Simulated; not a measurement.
# SrHg: checking an input

System: SrHg, a measured crystal structure (space group Pm-3m); the cell holds 2 atoms. Source: COD entry 1523313; the sample's temperature and pressure aren't taken into account, and it need not be the stable phase.

Theory: DFT, PBE, PAW, plane waves, scalar-relativistic.

```yaml
crystal:
  lattice:
    - [3.955, 0.0, 0.0]
    - [0.0, 3.955, 0.0]
    - [0.0, 0.0, 3.955]
  atoms:
    - { symbol: Hg, position: [0.0, 0.0, 0.0] }
    - { symbol: Sr, position: [0.5, 0.5, 0.5] }
hamiltonian:
  xc: pbe
  pseudopotentials: { kind: paw }
basis:
  ecutwfc: 420
kpoints:
  mp_grid: { grid: [8, 8, 8] }
scf:
  occupations: { method: fermi_dirac, width: 0.05 }
  lower_state_search: "off"
  algorithm: density_mixing
  max_iter: 50
  mixing: { algorithm: broyden, ndim: 8, beta: 1.2 }
output:
  forces: true
  stress: true
```

Command:
```sh
dft run input.yaml --threads 2 --pin off --max-ram 5120MiB --backend cpu --events-out ev --progress --plain --runs-dir out
```

Machine: 2 threads of Arm Neoverse V2, on a shared host.

Does the program run this input?

No, it refuses it: invalid value for `scf.mixing.beta`: must be finite and in (0, 1]; got 1.2

What has to change?

The setting at fault is “Broyden, β 1.2, history 8”: with the default settings (MSR1 mixing, preconditioner Kerker) the same cell converges in 7 iterations, with no gap on the k-mesh. Changes that cure it: β lowered to 0.3 (8 iterations).
